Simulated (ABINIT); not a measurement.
YbS:

```xyz
2
Lattice="0.0000 2.8385 2.8385 2.8385 0.0000 2.8385 2.8385 2.8385 0.0000" Properties=species:S:1:pos:R:3 pbc="T T T"
Yb    2.8385    2.8385    2.8385
S     0.0000    0.0000    0.0000
```

Base run:

```yaml
Program: ABINIT 10.8.3 (patched build)
Functional: PBE
Potentials_or_basis: JTH PAW PBE v2.0
Cutoff: 544 eV
k_mesh: 6 × 6 × 6
Occupations: fermi-dirac, width 0.05 eV
Spin: collinear spin, ferromagnetic start
Starting_moments: "[1.0, 0.0] μB"
```

Its results: band gap on the k mesh none (metal or under the smearing width); pressure -2.4 GPa; net moment 0.00 μB per cell.

**Question.** After a change of settings the same cell gave: band gap on the k mesh none (metal or under the smearing width); pressure -5.9 GPa; net moment 0.00 μB per cell. Which change was it?
A. k mesh from 6 × 6 × 6 to 5 × 5 × 5
B. k mesh from 6 × 6 × 6 to 3 × 3 × 3
C. functional from PBE to PBEsol; k mesh from 6 × 6 × 6 to 3 × 3 × 3
D. functional from PBE to PBEsol

**Answer.** D.

PBEsol binds more tightly than PBE, so the same cell stands under less pressure.

Caveats: small starting moments can end in a higher magnetic state in this program; spin-orbit coupling is left out, which moves the levels of the heavy elements; without U or exact exchange the f levels are misplaced, which can close gaps and shift moments and volumes; the PAW data sets were made with another functional, which shifts forces and pressure a little (some runs).

Wall time of the runs with 2 atoms in the input: PBE single point (3 runs), 37 to 95 s each; PBEsol single point (3 runs), 71 s to 2 min each. They ran on one thread of Arm Neoverse V1. Launch command: `abinit run.abi > log 2>&1`. The times give a sense of scale, and aren't a controlled comparison. The hosts were shared with other jobs, which can slow a run.
